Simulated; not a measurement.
The cell is YCuAs2 (from a published structure); cell and atoms were relaxed with r2SCAN. The symmetry is P4/nmm (No. 129, tetragonal); conventional cell a = 3.876 Å, c = 9.969 Å, 18.72 Å³ an atom. Y has 8 As at 2.94–3.05 Å; Cu has 4 As at 2.49 Å; As has 4 As at 2.74 Å and 4 Y at 3.05 Å; As has 4 Cu at 2.49 Å and 4 Y at 2.94 Å.

The questions ask for values computed with a plane-wave code on this geometry. No magnetic order; the structure comes from an open crystallographic database, the properties from the calculation.

Given (6×6×4 mesh): r2SCAN gives no gap: the lowest nominally empty band dips 0.93 eV below the top of the last filled one (its bottom at X, the top at Z), so the cell is a metal or semimetal at this level.

Question: How does the gap change from r2SCAN to PBE (6×6×4)?

Answer: PBE gives no gap: the lowest nominally empty band dips 1.05 eV below the top of the last filled one (its bottom at X, the top at Z), so the cell is a metal or semimetal at this level.

Question: How does the gap change from r2SCAN to PBE+SOC (6×6×4)?

Answer: With PBE+SOC the bands overlap by 0.97 eV (counted from 1, band 120 peaks at Z and band 121 bottoms out at X): no gap. Spin-orbit coupling itself accounts for +0.08 eV.

Question: What do these levels agree on?

Answer: No level opens a gap, but no hybrid is among them, and semilocal functionals can close a real gap.

Only the levels marked +SOC include spin-orbit coupling.

Timing: 5 timed runs behind this (inputs of 8 atoms) took 19 to 53 s of wall time each (median 27 s), on 2 threads of AMD EPYC 7R13 (Zen 3), plus one NVIDIA H100 GPU for one of the runs. Among them: PBE band structure, 19 s on 2 threads; r2SCAN single point, 22 s on 2 threads; PBE relaxation, 27 s on 2 threads; r2SCAN relaxation, 53 s on 2 threads. Each time covers all that its run computed. The hosts were shared with other jobs. The program was a development build.
